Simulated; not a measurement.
# TiSe2 (P-3m1): a series of runs

Aim: see how the results for TiSe2 move with the level of theory and the settings. Levels: revPBE+D4+U, RPBE+U, LDA+U, RPBE, PBEsol-PBE. Tasks: single point, optical spectrum, density of states.

The COD entry that gives the cell may itself be a prediction, so a difference from it is no test against experiment.

Everything below comes from runs of the program. Logs are shortened: lines on timing, memory, paths and dates and some standing lists are left out, and cuts for length are marked.

## 1. The structure

The structure is trigonal, space group P-3m1 (No. 164). The conventional cell has a = 3.536 Å, b = 3.536 Å, c = 6.004 Å, α = 90.00°, β = 90.00°, γ = 120.00°. Se (site symmetry 3m) has 3 Ti at 2.55 Å as nearest neighbours. Ti (site symmetry -3m) has 6 Se at 2.55 Å as nearest neighbours.

## 2. Single point, revPBE+D4+U, non-collinear spin, ferromagnetic start

input.yaml

```yaml
crystal:
  lattice:
    - [3.536, 0.0, 0.0]
    - [-1.768, 3.0622658278, 0.0]
    - [0.0, 0.0, 6.004]
  atoms:
    - { symbol: Se, position: [0.6666666667, 0.3333333333, 0.7448] }
    - { symbol: Se, position: [0.3333333333, 0.6666666667, 0.2552] }
    - { symbol: Ti, position: [0.0, 0.0, 0.0], spin: 1.0, spin_axis: [0.0, 0.0, 1.0] }
kpoints:
  mp_grid: { grid: [7, 7, 4] }
scf:
  occupations: { method: fermi_dirac, width: 0.01 }
  mixing: { algorithm: anderson, beta: 0.2, ndim: 2 }
  algorithm: density_mixing
hamiltonian:
  xc: revpbe
  dispersion: d4
  pseudopotentials: { kind: all_electron, lapw: { basis_error: 0.001 } }
  hubbard:
    sites: [{ species: Ti, l: d, u_eff: 5.3 }]
    double_counting: amf
    projectors: ortho-atomic
magnetization:
  noncollinear: true
output:
  forces: true
  stress: true
  eigenvalues: true
  hubbard: {}
```

Potentials or basis: all-electron LAPW, scalar-relativistic.

On the command line:

```bash
dft run input.yaml --threads 2 --pin off --max-ram 6144MiB --backend cpu --events-out ev --progress --plain --runs-dir out
```

The program printed:

```text
Warning: RAYON_NUM_THREADS=2 ignored (pool sized by the plan → 2); use --threads N
Se: projections on atomic orbitals take those of the free atom 1s2 2s2 2p6 3s2 3p6 3d10 4s2 4p4, of charge +0.00 (hamiltonian.pseudopotentials.projection_atoms)
Ti: projections on atomic orbitals take those of the free atom 1s2 2s2 2p6 3s2 3p6 3d2 4s2, of charge +0.00 (hamiltonian.pseudopotentials.projection_atoms)
LAPW: plane waves up to 8.424 Å⁻¹, error target 1.0e-3 eV per atom; small_component_spin mean_spin; Ti in spheres of 1.284 Å, 12 of its electrons in bands, Dirac shells []; Se in spheres of 1.269 Å, 24 of its electrons in bands, Dirac shells [] (how accurate: hamiltonian.pseudopotentials.lapw.basis_error, Limitations)
Engine: dft, aarch64-unknown-linux-gnu
Pseudopotentials: kind: all_electron
Pseudopotential: Se, LAPW, valence charge 24, lapw/all_electron/scalar/gaussian/Se, Koelling and Harmon's equation, gaussian nucleus
Pseudopotential: Ti, LAPW, valence charge 12, lapw/all_electron/scalar/gaussian/Ti, Koelling and Harmon's equation, gaussian nucleus
Functional definition: revPBE
  parameter kappa = 1.245
  parameter beta = 0.06672455060314922
  exchange = pbe_x(kappa = kappa, mu = beta*pi^2/3)
  correlation = pbe_c(beta = beta)
[... 129 lines left out ...]
  E_atoms      = -155483.599633  (free atoms, spherical and without spin; not in F)
  Σ components = -155501.862586   (vs F -155501.862586, Δ=0.00e0)
  Basis errors (estimates in eV, not in F): energy 4.5e-4 per atom: plane waves 4.0e-4 (2.2e-4 summed), levels above the bands 3.7e-239, relativity 2.5e-8, radial functions 4.9e-5, core shells 7.7e-7; eigenvalues (radial functions only) 1.3e-6; not estimated: angular momenta, meshes, grids; target (lapw.basis_error) 1.0e-3; muffin-tin radii Ti 1.284 Å, Se 1.269 Å
DFT+U double counting: amf (around mean field; hamiltonian.hubbard.double_counting)
--- Hubbard shell moments (per corrected site; Tr N, ν in electrons; μ in μ_B) ---
  shell 0: Tr N=2.7007  μ_S=(+0.0000, -0.0000, +0.0000)  μ_L=(+0.0000, -0.0000, +0.0000)  μ=(+0.0000, -0.0000, +0.0000)  ν=0.0000 along (+0.000, +0.000, +1.000)
--- Forces (eV/Å), atoms counted from 1 ---
  atom   1  Se    -0.00000000    -0.00000000    -0.09480704
  atom   2  Se     0.00000000     0.00000000     0.09480704
  atom   3  Ti    -0.00000000    -0.00000000     0.00000000
  max |Σ_I F_I| component: 1.39e-17 eV/Å
--- Stress (GPa, compression-positive) ---
        1.894661       0.000000      -0.000000
       -0.000000       1.894661      -0.000000
       -0.000000      -0.000000       0.426026
  P = ⅓ Tr σ = 1.4051 GPa (14.051 kbar)
--- Band table (eV; the first three rows and the last of 28) ---
  k-point 0: bands = ["-197.3374", "-197.3374", "-197.3374", "-197.3374", "-136.7376", "-136.7376", "-136.7376", "-136.7376", "-136.7374", "-136.7374", "-136.7374", "-136.7374", "-136.7290", "-136.7290", "-136.7289", "-136.7289", "-47.2344", "-47.2344", "-36.9057", "-36.9057", "-36.9057", "-36.9057", "-36.9057", "-36.9057", "-36.9057", "-36.9057", "-36.8986", "-36.8986", "-36.8986", "-36.8986", "-36.8979", "-36.8979", "-36.8979", "-36.8979", "-36.8946", "-36.8946", "-36.8942", "-36.8942", "-23.4210", "-23.4210", "-23.4147", "-23.4147", "-23.4147", "-23.4147", "-3.6152", "-3.6152", "-2.1801", "-2.1801", "5.0924", "5.0924", "7.5369", "7.5369", "7.5369", "7.5369", "10.5040", "10.5040", "10.7919", "10.7919", "10.7919", "10.7919", "11.3120", "11.3120", "11.3120", "11.3120", "11.7684", "11.7684", "13.3759", "13.3759", "13.3760", "13.3760", "16.0030", "16.0030"]
  k-point 1: bands = ["-197.3374", "-197.3374", "-197.3374", "-197.3374", "-136.7376", "-136.7376", "-136.7376", "-136.7376", "-136.7374", "-136.7374", "-136.7374", "-136.7374", "-136.7290", "-136.7290", "-136.7289", "-136.7289", "-47.2343", "-47.2343", "-36.9059", "-36.9059", "-36.9059", "-36.9059", "-36.9055", "-36.9055", "-36.9055", "-36.9055", "-36.8985", "-36.8985", "-36.8985", "-36.8985", "-36.8980", "-36.8980", "-36.8980", "-36.8980", "-36.8946", "-36.8946", "-36.8943", "-36.8943", "-23.4210", "-23.4210", "-23.4147", "-23.4147", "-23.4147", "-23.4147", "-3.4718", "-3.4718", "-2.4147", "-2.4147", "5.6684", "5.6684", "7.5549", "7.5549", "7.5550", "7.5550", "9.2547", "9.2547", "10.6765", "10.6765", "10.6765", "10.6765", "11.3222", "11.3222", "11.3223", "11.3223", "12.1299", "12.1300", "13.5297", "13.5297", "13.5297", "13.5297", "16.1976", "16.1976"]
  k-point 2: bands = ["-197.3374", "-197.3374", "-197.3374", "-197.3374", "-136.7376", "-136.7376", "-136.7376", "-136.7376", "-136.7374", "-136.7374", "-136.7374", "-136.7374", "-136.7290", "-136.7290", "-136.7289", "-136.7289", "-47.2343", "-47.2343", "-36.9059", "-36.9059", "-36.9059", "-36.9059", "-36.9054", "-36.9054", "-36.9054", "-36.9054", "-36.8984", "-36.8984", "-36.8984", "-36.8984", "-36.8981", "-36.8981", "-36.8981", "-36.8981", "-36.8945", "-36.8945", "-36.8944", "-36.8944", "-23.4211", "-23.4211", "-23.4147", "-23.4147", "-23.4147", "-23.4147", "-3.2255", "-3.2255", "-2.7471", "-2.7471", "6.7514", "6.7514", "7.5734", "7.5734", "7.5735", "7.5735", "7.7823", "7.7823", "10.5742", "10.5742", "10.5742", "10.5742", "11.3250", "11.3250", "11.3251", "11.3251", "12.2633", "12.2633", "13.6818", "13.6818", "13.6818", "13.6818", "16.4615", "16.4615"]
  k-point 27: bands = ["-197.3393", "-197.3393", "-197.3384", "-197.3384", "-136.7375", "-136.7375", "-136.7375", "-136.7375", "-136.7374", "-136.7374", "-136.7374", "-136.7374", "-136.7291", "-136.7291", "-136.7291", "-136.7291", "-47.2271", "-47.2271", "-36.9053", "-36.9053", "-36.9048", "-36.9048", "-36.9047", "-36.9047", "-36.9039", "-36.9039", "-36.8987", "-36.8987", "-36.8986", "-36.8986", "-36.8983", "-36.8983", "-36.8981", "-36.8981", "-36.8935", "-36.8935", "-36.8934", "-36.8934", "-23.4861", "-23.4861", "-23.4626", "-23.4626", "-23.3989", "-23.3989", "-2.0227", "-2.0227", "-1.9209", "-1.9209", "5.8597", "5.8597", "6.0670", "6.0670", "7.0009", "7.0009", "7.2839", "7.2839", "7.9722", "7.9722", "8.0119", "8.0119", "12.0793", "12.0793", "12.1332", "12.1333", "12.4638", "12.4639", "12.9982", "12.9982", "13.4404", "13.4405", "17.2559", "17.2560"]
Occupation matrices written to <dir>
--- Occupation matrices: 1 shell (run DFT+U table (ortho-atomic); ε = 1.48e-3) ---
  Ti2 d_3D: site group D3d (-3m)
  Ti2 d_3D spinor Tr n = 2.7007  λ = 0.121 0.121 0.141 0.141 0.141 0.141 0.473 0.473 0.473 0.473  [2× z2 1.00 (T2g 1.00) A1g(1.00) | 4× x2-y2 0.35 (T2g 1.00) Eg(1.00) | 4× xz 0.35 (Eg 1.00) Eg(1.00)]
  Tr n, λ and their labels are of the run-group-symmetrised matrices; stabiliser: 24 of 24 elements of G0×{1,Θ} up to a turn of all spins (closed), max defect 7.6e-11 at τ = 3.1e-4
```

occupations.tsv:

```text
# site	symbol	l	channel	k	occupation	cluster	real_ylm_label	real_ylm_weight	cubic_label	cubic_weight	pseudocubic_irrep	site_irrep	w_site_irrep	cell_site_irrep	w_cell_site_irrep
# projection_atom_Se: 1s2 2s2 2p6 3s2 3p6 3d10 4s2 4p4
# projection_atom_Ti: 1s2 2s2 2p6 3s2 3p6 3d2 4s2
# site_irrep/w_site_irrep = the cluster's dominant irrep under the shell's site group (Mulliken, in the setting of the per-shell frame z, x; double-valued rows on a spinor block under rep=spin_orbital) and its weight, the cluster's purity; - without a site group
[... 15 lines left out ...]
2	Ti	2_3D	spinor	7	0.473346	2	xz	0.3526	xz	0.3526	Eg	Eg	1.0000	-	-
2	Ti	2_3D	spinor	8	0.473353	2	xz	0.3526	xz	0.3526	Eg	Eg	1.0000	-	-
2	Ti	2_3D	spinor	9	0.473353	2	xz	0.3526	xz	0.3526	Eg	Eg	1.0000	-	-
# Tr n = 2.700665
```

It took 1.9 min on 2 threads of Arm Neoverse V1, shared host; peak memory 0.78 GiB.

Results:

```
Free energy            : -155501.8626 eV
Pressure               : 1.4 GPa
Largest force          : 0.095 eV/Å
Band gap on the k mesh : 0.10 eV, indirect (least direct gap 0.52 eV)
Net moment             : 0.00 μB per cell
Absolute moment        : 0.00 μB per cell
```

Forces in eV/Å, atoms in the order of the input:
```
Se   0.000  0.000 -0.095
Se   0.000  0.000  0.095
Ti   0.000  0.000  0.000
```

Levels at points of the mesh, in eV from the valence-band top:
| k point | band 58 | band 59 | band 60 | band 61 | band 62 | band 63 |
| --- | --- | --- | --- | --- | --- | --- |
| (0.00, 0.00, 0.00) | 0.00 | 0.00 | 0.00 | 0.52 | 0.52 | 0.52 |
| (0.00, 0.00, -0.50) | -0.22 | -0.22 | -0.22 | 0.53 | 0.53 | 0.53 |

Moments on the atoms (μB; x, y, z):
```
Se  0.00 0.00 0.00
Se  0.00 0.00 0.00
Ti  0.00 0.00 0.00
```

Caveat: the program listed the state as in doubt; an odd mesh through Γ misses points on the zone boundary, where band edges often lie; the starting moments weren't kept. The state reached can hang on the start; a lower one may exist.

## 3. Optical spectrum, RPBE+U

input.yaml

```yaml
crystal:
  lattice:
    - [3.536, 0.0, 0.0]
    - [-1.768, 3.0622658278, 0.0]
    - [0.0, 0.0, 6.004]
  atoms:
    - { symbol: Se, position: [0.6666666667, 0.3333333333, 0.7448] }
    - { symbol: Se, position: [0.3333333333, 0.6666666667, 0.2552] }
    - { symbol: Ti, position: [0.0, 0.0, 0.0] }
kpoints:
  mp_grid: { grid: [9, 9, 5] }
scf:
  occupations: { method: fermi_dirac, width: 0.1 }
hamiltonian:
  xc: rpbe
  pseudopotentials: { kind: all_electron, lapw: { basis_error: 0.0005 } }
  hubbard:
    sites: [{ species: Ti, l: d, u_eff: 3 }]
    double_counting: fll
    projectors: atomic
output:
  eigenvalues: true
  hubbard: {}
  optics:
    e_range: [0, 14]
    de: 0.1
    sigma: 0.15
    nscf_kmesh: { grid: [9, 9, 5] }
    bands: { spectra_wanted_up_to: 14 }
```

Potentials or basis: all-electron LAPW, scalar-relativistic.

On the command line:

```bash
dft run input.yaml --threads 2 --pin off --max-ram 6144MiB --backend cpu --events-out ev --progress --plain --runs-dir out
```

The program printed:

```text
Warning: RAYON_NUM_THREADS=2 ignored (pool sized by the plan → 2); use --threads N
Se: projections on atomic orbitals take those of the free atom 1s2 2s2 2p6 3s2 3p6 3d10 4s2 4p4, of charge +0.00 (hamiltonian.pseudopotentials.projection_atoms)
Ti: projections on atomic orbitals take those of the free atom 1s2 2s2 2p6 3s2 3p6 3d2 4s2, of charge +0.00 (hamiltonian.pseudopotentials.projection_atoms)
LAPW: plane waves up to 8.769 Å⁻¹, error target 5.0e-4 eV per atom; small_component_spin mean_spin; Ti in spheres of 1.281 Å, 18 of its electrons in bands, Dirac shells []; Se in spheres of 1.271 Å, 24 of its electrons in bands, Dirac shells [] (how accurate: hamiltonian.pseudopotentials.lapw.basis_error, Limitations)
[... 2 set-up lines as earlier in the session ...]
[... 61 lines left out ...]
  k-point 2: bands = ["-429.3522", "-429.3522", "-429.3318", "-197.2874", "-197.2873", "-136.6616", "-136.6616", "-136.6614", "-136.6614", "-136.6484", "-136.6480", "-47.7152", "-36.8104", "-36.8104", "-36.8098", "-36.8098", "-36.8001", "-36.8001", "-36.7999", "-36.7999", "-36.7945", "-36.7940", "-23.8593", "-23.8571", "-23.8571", "-3.2392", "-2.5979", "6.5607", "7.8680", "7.8680", "8.2550", "10.6447", "10.6447", "11.1815", "11.1815", "11.9666", "13.7960", "13.7960", "16.4231", "17.8868"]
  k-point 49: bands = ["-429.3522", "-429.3522", "-429.3318", "-197.2889", "-197.2889", "-136.6614", "-136.6613", "-136.6613", "-136.6613", "-136.6484", "-136.6484", "-47.7115", "-36.8096", "-36.8090", "-36.8090", "-36.8083", "-36.8004", "-36.8004", "-36.8003", "-36.7998", "-36.7934", "-36.7934", "-23.9144", "-23.9144", "-23.8375", "-1.8414", "-1.8414", "6.2585", "6.2585", "6.5414", "7.3545", "8.0683", "8.0683", "11.9501", "12.0144", "12.0144", "13.3799", "13.3799", "17.5288", "17.5288"]
Occupation matrices written to <dir>
--- Occupation matrices: 1 shell (run DFT+U table (atomic); ε = 1.17e-4) ---
  Ti2 d_3D: site group D3d (-3m)
  Ti2 d_3D -      Tr n = 1.8992  λ = 0.221 0.245 0.245 0.594 0.594  [z2 1.00 (T2g 1.00) A1g(1.00) | 2× x2-y2 0.35 (T2g 1.00) Eg(1.00) | 2× xz 0.35 (Eg 1.00) Eg(1.00)]
  Tr n, λ and their labels are of the run-group-symmetrised matrices; stabiliser: 24 of 24 elements of G0×{1,Θ} (closed), max defect 2.0e-15 at τ = 2.5e-5
```

occupations.tsv:

```text
# site	symbol	l	channel	k	occupation	cluster	real_ylm_label	real_ylm_weight	cubic_label	cubic_weight	pseudocubic_irrep	site_irrep	w_site_irrep	cell_site_irrep	w_cell_site_irrep
# projection_atom_Se: 1s2 2s2 2p6 3s2 3p6 3d10 4s2 4p4
# projection_atom_Ti: 1s2 2s2 2p6 3s2 3p6 3d2 4s2
# site_irrep/w_site_irrep = the cluster's dominant irrep under the shell's site group (Mulliken, in the setting of the per-shell frame z, x; double-valued rows on a spinor block under rep=spin_orbital) and its weight, the cluster's purity; - without a site group
[... 9 lines left out ...]
2	Ti	2_3D	-	1	0.244805	1	x2-y2	0.3526	x2-y2	0.3526	T2g	Eg	1.0000	-	-
2	Ti	2_3D	-	2	0.244805	1	x2-y2	0.3526	x2-y2	0.3526	T2g	Eg	1.0000	-	-
2	Ti	2_3D	-	3	0.594444	2	xz	0.3526	xz	0.3526	Eg	Eg	1.0000	-	-
2	Ti	2_3D	-	4	0.594444	2	xz	0.3526	xz	0.3526	Eg	Eg	1.0000	-	-
# Tr n = 1.899204
```

optics.tsv:

```text
[... 176 lines left out ...]
14.000000	1.422332e0	1.422332e0	1.331821e0	-9.251859e-18	3.747003e-16	1.133353e-16	-8.511681e-1	-8.511681e-1	-1.219981e0	-5.781286e-18	-4.374640e-16	-1.037524e-16	1.422332e0	1.422332e0	1.331821e0	-9.251859e-18	3.747003e-16	1.133353e-16	-8.550914e-1	-8.550914e-1	-1.221183e0	-5.764863e-18	-4.382605e-16	-1.039167e-16	5.164212e-1	5.164212e-1	4.079042e-1
```

Run time: 53 s. Hardware: 2 threads of Arm Neoverse V1, shared host; peak memory 0.67 GiB.

Results:

- Free energy: -155501.1395 eV
- Band gap on the k mesh: none (metal or under the smearing width)

Dielectric function (mean over the directions given):
| energy (eV) | real part | imaginary part |
| --- | --- | --- |
| 0.30 | 30.65 | 7.07 |
| 0.60 | 17.15 | 8.61 |
| 1.00 | 31.57 | 18.62 |
| 1.30 | 13.21 | 18.57 |
| 1.70 | 2.37 | 20.22 |
| 2.00 | 1.71 | 8.51 |
| 2.40 | 8.09 | 4.73 |
| 2.70 | 11.84 | 10.13 |
| 3.10 | 8.83 | 13.25 |
| 3.40 | 3.60 | 13.67 |
| 3.80 | 2.18 | 13.64 |
| 4.10 | 1.25 | 12.86 |
| 4.50 | -3.49 | 11.56 |
| 4.80 | -3.89 | 7.13 |
| 5.20 | -2.16 | 4.78 |
| 5.50 | -1.62 | 5.38 |
| 5.90 | -1.86 | 3.88 |
| 6.20 | -1.81 | 2.60 |
| 6.60 | 0.18 | 2.24 |
| 6.90 | 0.88 | 1.86 |
| 7.30 | 1.60 | 3.74 |
| 7.60 | 1.56 | 2.47 |
| 8.00 | 3.31 | 3.47 |
| 8.30 | 1.45 | 6.00 |
| 8.70 | 1.31 | 5.08 |
| 9.00 | 0.54 | 5.15 |
| 9.40 | 0.67 | 5.41 |
| 9.70 | -0.03 | 4.46 |
| 10.10 | -0.60 | 4.59 |
| 10.40 | -0.98 | 4.36 |
| 10.80 | -1.66 | 3.77 |
| 11.10 | -1.45 | 3.74 |
| 11.50 | -1.29 | 2.85 |
| 11.80 | -1.62 | 2.99 |
| 12.20 | -1.04 | 2.39 |
| 12.50 | -1.27 | 2.31 |
| 12.90 | -1.30 | 2.07 |
| 13.20 | -1.45 | 1.93 |
| 13.60 | -1.34 | 1.32 |
| 14.00 | -0.97 | 1.39 |

Caveat: local fields are left out; spectra need much finer meshes, so this one isn't converged; independent-particle spectra lack excitons; the intraband (Drude) part of a metal's response may be missing; this functional lacks dispersion, which binds the layers, so the pressure and a relaxed spacing across them are unreliable; U without spin polarisation on a metal has little footing.

## 4. Density of states, LDA+U (volume scaled by 0.8)

input.yaml

```yaml
crystal:
  lattice: { a: 3.28253162, b: 3.28253162, c: 5.57361987, alpha: 90.0, beta: 90.0, gamma: 120.0 }
  space_group: 164
  setting: { hermann_mauguin: P-3m1 }
  reduce_to_primitive: true
  atoms:
    - { symbol: Se, position: [0.6666666667, 0.3333333333, 0.7448] }
    - { symbol: Ti, position: [0.0, 0.0, 0.0] }
kpoints:
  mp_grid: { kspacing: 0.25 }
scf:
  occupations: { method: fermi_dirac, width: 0.01 }
hamiltonian:
  xc: lda
  pseudopotentials: { kind: all_electron, lapw: { basis_error: 0.0005 } }
  hubbard:
    sites: [{ species: Ti, l: d, u_eff: 5 }]
    double_counting: fll
    projectors: ortho-atomic
output:
  forces: true
  stress: true
  eigenvalues: true
  dos: { projected: false, de: 0.2, e_range: [-10, 6] }
  hubbard: {}
```

On the command line:

```bash
dft run input.yaml --threads 2 --pin off --max-ram 6144MiB --backend cpu --events-out ev --progress --plain --runs-dir out
```

Run time: 24 s. Hardware: 2 threads of Arm Neoverse V1, shared host; peak memory 0.59 GiB.

It converged, with:

```
Free energy            : -155261.8670 eV
Pressure               : 28.7 GPa
Largest force          : 2.836 eV/Å
Band gap on the k mesh : none (metal or under the smearing width)
```

Forces in eV/Å, atoms in the order of the input:
```
Se   0.000  0.000 -2.836
Se   0.000  0.000  2.836
Ti   0.000  0.000  0.000
```

Stress tensor (GPa, compression positive):
```
29.03  0.00  0.00
 0.00 29.03  0.00
 0.00  0.00 27.93
```

Levels at points of the mesh, in eV from the Fermi level:
| k point | band 29 | band 30 | band 31 | band 32 | band 33 | band 34 | band 35 | band 36 | band 37 | band 38 |
| --- | --- | --- | --- | --- | --- | --- | --- | --- | --- | --- |
| (0.00, 0.00, 0.00) | -3.36 | -3.36 | 0.07 | 0.50 | 0.50 | 0.50 | 0.50 | 0.86 | 3.81 | 3.81 |

States per cell in windows of 0.5 eV (zero at the Fermi level; states under -8 eV left out):
```tsv
from (eV)	total
-8.0	0.00
-7.5	0.00
-7.0	0.27
-6.5	0.87
-6.0	1.40
-5.5	0.73
-5.0	0.46
-4.5	1.08
-4.0	1.71
-3.5	1.65
-3.0	1.06
-2.5	1.03
-2.0	0.89
-1.5	0.47
-1.0	0.25
-0.5	0.16
0.0	0.47
0.5	1.16
1.0	0.55
1.5	2.02
2.0	1.77
2.5	0.96
3.0	1.35
3.5	1.28
4.0	0.41
4.5	0.02
5.0	0.09
5.5	0.27
```

Caveat: U without spin polarisation on a metal has little footing.

[end of part 1 of 2]
